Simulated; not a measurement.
Wanted: the native input for a run.

```yaml
Task: band structure
Functional: PBEsol
Potentials_or_basis: built-in PAW
Cutoff: "420 eV (not typed: the program's choice for these potentials)"
k_mesh: 7 × 7 × 7
Occupations: fermi-dirac, width 0.05 eV
Spin: no spin polarisation
Path: "[[\"G\", \"X\", \"M\", \"G\", \"R\", \"X\"], [\"M\", \"R\"]]"
Points_for_each_segment_of_the_path: 14
```

Crystal: HfPbO3.

```
Pb Hf O
1.0
     4.15548    0.00000    0.00000
     0.00000    4.15548    0.00000
     0.00000    0.00000    4.15548
Pb Hf O
1 1 3
Direct
  0.00000 0.00000 0.00000
  0.50000 0.50000 0.50000
  0.50000 0.50000 0.00000
  0.50000 0.00000 0.50000
  0.00000 0.50000 0.50000
```

The cell comes from a database or a generator and needn't be the stable form of this composition.

One way to write it, as run:

input.yaml

```yaml
crystal:
  lattice:
    - [4.155481, 0.0, 0.0]
    - [0.0, 4.155481, 0.0]
    - [0.0, 0.0, 4.155481]
  atoms:
    - { symbol: Pb, position: [0.0, 0.0, 0.0] }
    - { symbol: Hf, position: [0.5, 0.5, 0.5] }
    - { symbol: O, position: [0.5, 0.5, 0.0] }
    - { symbol: O, position: [0.5, 0.0, 0.5] }
    - { symbol: O, position: [0.0, 0.5, 0.5] }
hamiltonian:
  xc: pbesol
  pseudopotentials: { kind: paw }
kpoints:
  mp_grid: { grid: [7, 7, 7] }
  band_path:
    path:
      - [[0.0, 0.0, 0.0], [0.0, 0.5, 0.0], [0.5, 0.5, 0.0], [0.0, 0.0, 0.0], [0.5, 0.5, 0.5], [0.0, 0.5, 0.0]]
      - [[0.5, 0.5, 0.0], [0.5, 0.5, 0.5]]
    npoints: 14
scf:
  occupations: { method: fermi_dirac, width: 0.05 }
  n_extra_bands: 12
output:
  forces: true
  stress: true
  eigenvalues: true
  fatbands: false
  write_density: true
  write_potential: true
  elf: true
  volumetric_format: npy
```

Potentials or basis: built-in PAW.

Launch:

```sh
$ dft run input.yaml --threads 2 --pin off --max-ram 5632MiB --backend cpu --events-out ev --progress --plain --runs-dir out
```

It gave:

The pressure is -4.4 GPa and the band gap on the k mesh is 2.62 eV, indirect (least direct gap 2.74 eV). The band gap along the path is 2.32 eV, indirect (least direct gap 2.36 eV).

Caveat: the k mesh misses the band edges, so the gap on the mesh is wider than the one along the path; the pressure holds a Pulay correction of +0.6 GPa for the finite cutoff; spin-orbit coupling is left out, which as a rule narrows the gap of such compounds by several tenths of an eV; the PAW data sets come from PBE, with cores solved anew for the run's functional, which leaves a small shift of forces and pressure.

It took 6 s on 2 threads of Intel(R) Xeon(R) Processor @ 2.70GHz, on a shared host, peak memory 0.46 GiB.
